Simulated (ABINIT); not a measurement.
Runs of ABINIT 10.8.3 (patched build) on TiS2. Symmetry: P-3m1, No. 164, trigonal system. Conventional cell: a = 3.412 Å, b = 3.412 Å, c = 5.695 Å, α = 90.00°, β = 90.00°, γ = 120.00°. Ti (site symmetry -3m) has 6 S at 2.43 Å as nearest neighbours. S (site symmetry 3m) has 3 Ti at 2.43 Å as nearest neighbours. 

```csv
task,level,potentials or basis,k mesh,cutoff (eV),fine-grid cutoff,mesh quality,gap on the mesh (eV),pressure (GPa),largest force (eV/Å)
single point,LDA,JTH PAW LDA v2.0,12 × 12 × 6,544,1088.46 eV,not flagged,none,-6.2,0.42
band structure,HCTH407,JTH PAW PBE v2.0,9 × 9 × 5,544,1088.46 eV,not flagged,none,2.0,0.56
single point,LDA,JTH PAW LDA v2.0,4 × 4 × 2,544,1088.46 eV,coarse,none,-6.0,0.33
band structure,revPBE,JTH PAW PBE v2.0,9 × 9 × 5,544,1088.46 eV,not flagged,none,2.4,0.08
single point,r2SCAN,JTH PAW PBE v2.0,7 × 7 × 4,653,1251.72 eV,not flagged,0.14,1.7,(d)
single point,PBEsol,JTH PAW PBE v2.0,5 × 5 × 3,544,1088.46 eV,coarse,none,(a),0.22
single point,PBE,JTH PAW PBE v2.0,7 × 7 × 4,544,1088.46 eV,not flagged,none,0.5,0.12
single point,PBE,JTH PAW PBE v2.0,4 × 4 × 2,544,1088.46 eV,coarse,none,(b),0.06
single point,LDA,JTH PAW LDA v2.0,5 × 5 × 3,544,1088.46 eV,coarse,none,-6.1,0.37
single point,LDA,JTH PAW LDA v2.0,7 × 7 × 4,544,1088.46 eV,not flagged,none,-6.2,(c)
band structure,PW91,JTH PAW PBE v2.0,9 × 9 × 5,544,1088.46 eV,not flagged,none,0.3,0.13
single point,PBEsol,JTH PAW PBE v2.0,12 × 12 × 6,544,1088.46 eV,not flagged,none,-3.4,0.26
```

Alike in all rows: no spin polarisation; cell as given; smearing fermi-dirac 0.05 eV.

**Question.** Estimate the missing entries.

**Answer.** (a) -3.3; (b) 0.7; (c) 0.40; (d) 0.29.

Caveats: some runs use coarse meshes; the PAW data sets were made with another functional, which shifts forces and pressure a little (some runs); an odd mesh through Γ misses points on the zone boundary, where band edges often lie (some runs).

A gap of «none» marks a metal or a gap under the smearing width.

Wall time of the runs with 3 atoms in the input: LDA single point (4 runs), 10 s to 2.2 min each; PBE single point (2 runs), 19 to 44 s each; PBEsol single point (2 runs), 33 s to 2.5 min each; revPBE band structure, 1.9 min; HCTH407 band structure, 2.4 min; PW91 band structure, 2.6 min; r2SCAN single point, 2.8 min. They ran on one thread of Arm Neoverse V1. Launch command: `abinit run.abi > log 2>&1`. Each time covers all that its run computed. The hosts were shared, so the times are rough.
